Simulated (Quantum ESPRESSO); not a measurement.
Tb, 1 atom in the cell. It takes space group Fm-3m (No. 225, cubic). The conventional cell has a = 5.040 Å, b = 5.040 Å, c = 5.040 Å, α = 90.00°, β = 90.00°, γ = 90.00°. Tb (site symmetry m-3m) is surrounded by 12 Tb at 3.56 Å. This isn't the form of Tb at room conditions, which is hcp.

- Program: Quantum ESPRESSO 7.5
- Task: optical spectrum
- Functional: PBEsol
- Potentials or basis: PseudoDojo 0.4 SR PBE 3plus
- Cutoff: 1225 eV
- Density cutoff: 4898 eV
- k mesh: 6 × 6 × 6
- Occupations: gaussian, width 0.1 eV
- Spin: collinear spin, ferromagnetic start
- Starting moments: [6.0] μB
- Mixing beta: 0.3
- Most SCF iterations: 120
- SCF threshold: 2e-10 Ry
- Nosym: yes
- Noinv: yes
- Diago david ndim: 4
- Mixing mode: local-TF

Potentials or basis: PseudoDojo 0.4 SR PBE 3plus.

Launch:

```console
$ OMP_NUM_THREADS=1 pw.x -in pw.in > pw.out
$ OMP_NUM_THREADS=1 epsilon.x -in epsilon.in > epsilon.out
```

Hardware: 1 thread of Arm Neoverse V1, on a shared host.

How long does it take, and how much memory?

Run time: 12 min on 1 thread of Arm Neoverse V1, on a shared host, peak memory 0.52 GiB. Counts: scf iterations 12, k pools 1, bands 22, k points 216, g dense 25101.
